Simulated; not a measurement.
The system is TlBi2.

```
Bi Tl
1.0
     5.70866    0.00000    0.00000
    -2.85433    4.94385    0.00000
     0.00000    0.00000    3.39376
Bi Tl
2 1
Cartesian
  0.0000 3.2959 1.6969
  2.8543 1.6479 1.6969
  0.0000 0.0000 0.0000
```

The cell is a database's computed one.

Base run:

| Property | Result |
| --- | --- |
| Program | unnamed code |
| Functional | LDA |
| Potentials or basis | all-electron LAPW, scalar-relativistic |
| Cutoff | 164 eV |
| Density cutoff | 654 eV |
| Basis error allowed | 0.002 eV/atom |
| k mesh | 6 × 6 × 8 |
| Occupations | fermi-dirac, width 0.05 eV |
| Spin | no spin polarisation |

Its results: pressure -3.2 GPa.

The run is repeated on the same cell with these changes: functional from LDA to PBEsol. What comes out?

Pressure -1.9 GPa.

PBEsol binds less tightly than LDA, so the same cell stands under more pressure.

Not every run made on this cell is shown here.

Wall time of the runs with 3 atoms in the input: PBEsol band structure, 21 s; LDA band structure, 21 s. They ran on 2 threads of Arm Neoverse V2. Each time covers all that its run computed. The hosts were shared, and the program was a development build.
